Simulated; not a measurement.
**Ti2SnC: further runs on the relaxed cell**

An exercise on one series of results from a longer session: the logs are not shown, and one member is left open.

Computed with an electronic-structure code (DFT PBE, scalar-relativistic, plane waves, PAW, unless a step's input says otherwise).

## The system as given

The structure is hexagonal, space group P6_3/mmc (No. 194). Conventional cell: a = 3.174 Å, b = 3.174 Å, c = 13.815 Å, α = 90.00°, β = 90.00°, γ = 120.00°. Around Ti (site symmetry 3m) lie 3 C at 2.14 Å. Sn (site symmetry -6m2) has 6 Ti at 2.98 Å and 6 Sn at 3.17 Å as nearest neighbours. C (site symmetry -3m) has 6 Ti at 2.14 Å as nearest neighbours.

Coordinates:

```
Ti Sn C
1.0
     3.17394    0.00000    0.00000
    -1.58697    2.74871    0.00000
     0.00000    0.00000   13.81491
Ti Sn C
4 2 2
Direct
  0.33333 0.66667 0.08033
  0.33333 0.66667 0.41967
  0.66667 0.33333 0.58033
  0.66667 0.33333 0.91967
  0.33333 0.66667 0.75000
  0.66667 0.33333 0.25000
  0.00000 0.00000 0.00000
  0.00000 0.00000 0.50000
```

It goes back to an entry of the Materials Project, which need not be the stable form.

It is the result of an earlier relaxation at this level (volume 15.07 Å³/atom; gap on the mesh: none (metal)).

The first run:

Input file input.yaml:

```yaml
crystal:
  lattice:
    - [3.1739403704, 0.0, 0.0]
    - [-1.5869701852, 2.7487129909, 0.0]
    - [0.0, 0.0, 13.8149122744]
  atoms:
    - { symbol: Ti, position: [0.3333333333, 0.6666666667, 0.0803250398] }
    - { symbol: Ti, position: [0.3333333333, 0.6666666667, 0.4196749602] }
    - { symbol: Ti, position: [0.6666666667, 0.3333333333, 0.5803250398] }
    - { symbol: Ti, position: [0.6666666667, 0.3333333333, 0.9196749602] }
    - { symbol: Sn, position: [0.3333333333, 0.6666666667, 0.75] }
    - { symbol: Sn, position: [0.6666666667, 0.3333333333, 0.25] }
    - { symbol: C, position: [0.0, 0.0, 0.0] }
    - { symbol: C, position: [0.0, 0.0, 0.5] }
basis:
  ecutwfc: 420
kpoints:
  mp_grid: { grid: [15, 15, 4] }
hamiltonian:
  xc: pbesol
scf:
  occupations: { method: gaussian, width: 0.1 }
output:
  forces: true
  stress: true
  eigenvalues: true
relax:
  adjacent_minimum: "off"
  f_tol: 0.005
  max_steps: 50
  cell: { stress_tol: 0.05 }
```

Command:

```
$ dft run input.yaml --threads 2 --pin off --max-ram 5120MiB --backend cpu --events-out ev --progress --plain --runs-dir out
```

Among the steps run: Relaxing with PBEsol; Relaxing with PBE+D3(BJ); Relaxing with LDA; The cell under r2SCAN.

One of the session's tables, all rows but one given; the rest of the session is left out.

It belongs to the step «One structure, several functionals». 

| functional | a (Å) | b (Å) | c (Å) | volume (Å³/atom) |
| --- | --- | --- | --- | --- |
| PBE | 3.174 | 3.174 | 13.815 | 15.07 |
| PBEsol | 3.137 | 3.137 | 13.656 | 14.55 |
| PBE+D3(BJ) | 3.134 | 3.134 | 13.637 | 14.50 |
| LDA | ? | ? | ? | ? |
| r2SCAN | 3.164 | 3.164 | 13.743 | 14.89 |

Estimate the missing values for LDA.

The run gave: a (Å): 3.112; b (Å): 3.112; c (Å): 13.518; volume (Å³/atom): 14.18. In the column «a (Å)» it is the lowest.

Wall time of the runs with 8 atoms in the input, where recorded: PBE cell relaxation, 2.3 min; PBEsol cell relaxation, 2.7 min; PBE+D3(BJ) cell relaxation, 2.8 min; LDA cell relaxation, 3.6 min; r2SCAN cell relaxation, 4.8 min. They ran on 2 threads of Arm Neoverse N1. This isn't a like-for-like benchmark. The hosts were shared with other jobs. The program was a development build.
